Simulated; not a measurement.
# LaBr (R-3m): zero-pressure volume and bulk modulus with r²SCAN

The task here is to estimate one member of a computed series from the others.

Computed with an electronic-structure code (DFT r²SCAN, scalar-relativistic, plane waves, PAW, unless a step's input says otherwise).

2 further runs of the same task are left out: 2 set aside as unsound or not needed.

## Starting point

The structure is trigonal, space group R-3m (No. 166). The conventional cell has a = 4.110 Å, b = 4.110 Å, c = 32.254 Å, α = 90.00°, β = 90.00°, γ = 120.00°. Br (site symmetry 3m) is surrounded by 3 La at 3.07 Å. La (site symmetry 3m) has 3 Br at 3.07 Å as nearest neighbours.

As a file:

```cif
data_structure
_symmetry_space_group_name_H-M 'P 1'
_symmetry_Int_Tables_number 1
_cell_length_a 11.0099
_cell_length_b 11.0099
_cell_length_c 11.0099
_cell_angle_alpha 21.513
_cell_angle_beta 21.513
_cell_angle_gamma 21.513
_cell_volume 157.25
loop_
_atom_site_label
_atom_site_type_symbol
_atom_site_fract_x
_atom_site_fract_y
_atom_site_fract_z
_atom_site_occupancy
Br1 Br 0.60653 0.60653 0.60653 1
Br2 Br 0.39347 0.39347 0.39347 1
La1 La 0.87933 0.87933 0.87933 1
La2 La 0.12067 0.12067 0.12067 1
```

An earlier run at PBE left this cell at 39.312 Å³/atom and 0.01 GPa (6×6×6 mesh), no gap.

Set-up of the first run:

File input.yaml:

```yaml
crystal:
  lattice:
    - [2.0548064534, 1.186343059, 10.7512035496]
    - [-2.0548064534, 1.186343059, 10.7512035496]
    - [0.0, -2.372686118, 10.7512035496]
  atoms:
    - { symbol: Br, position: [0.6065316197, 0.6065316197, 0.6065316197] }
    - { symbol: Br, position: [0.3934683803, 0.3934683803, 0.3934683803] }
    - { symbol: La, position: [0.8793284283, 0.8793284283, 0.8793284283] }
    - { symbol: La, position: [0.1206715717, 0.1206715717, 0.1206715717] }
basis:
  ecutwfc: 500
  ecutrho_ratio: 4
kpoints:
  mp_grid: { grid: [6, 6, 6] }
hamiltonian:
  xc: r2scan
scf:
  occupations: { method: gaussian, width: 0.05 }
output:
  forces: true
  stress: true
  eigenvalues: true
relax:
  f_tol: 0.02
  max_steps: 40
  cell: { stress_tol: 0.2, fix: [volume] }
```

Command:

```
> dft run input.yaml --threads 4 --pin off --max-ram 6144MiB --backend cpu --events-out ev --progress --plain --runs-dir out
```

Among the steps run: At the given cell; Stepping to 39.155 Å³/atom; Stepping to 38.506 Å³/atom; Stepping to 36.994 Å³/atom; Stepping to 37.508 Å³/atom; Stepping to 37.416 Å³/atom; Volume × 0.98 of the new zero; Volume × 1.02 of the new zero; Volume × 0.96 of the new zero; Volume × 1.04 of the new zero.

One of the session's tables, all rows but one given; the rest of the session is left out.

It belongs to the step «Energy and pressure against volume». 

```
volume (Å³/atom)  energy (meV/atom)  pressure (GPa)
          35.919               1.80            0.53
          36.667                  ?               ?
          37.416               0.00            0.01
          38.164               0.44           -0.19
          38.912               1.56           -0.30
```

Estimate the missing values for volume (Å³/atom) = 36.667.

Worked estimate for «energy (meV/atom)». A straight line through the neighbours (35.919, 1.80) and (37.416, 0.00) gives 1.80 + (0.00 − 1.80) × (36.667 − 35.919) / (37.416 − 35.919) = 0.90; a parabola fitted to 3 rows on both sides gives 0.45.

**Answer.** energy (meV/atom): 0.33; pressure (GPa): 0.23. In «energy (meV/atom)» the line misses by +0.57 and the parabola by +0.12.

Wall-clock times with 4 atoms in the input, where recorded: PBE fixed-volume relaxation, 41 s; r2SCAN fixed-volume relaxation (10 runs), 42 to 60 s each. They ran on 4 threads of Intel Xeon at 2.5 GHz (Skylake/Cascade Lake). Each time covers all that its run computed. The hosts were shared, and the program was a development build.
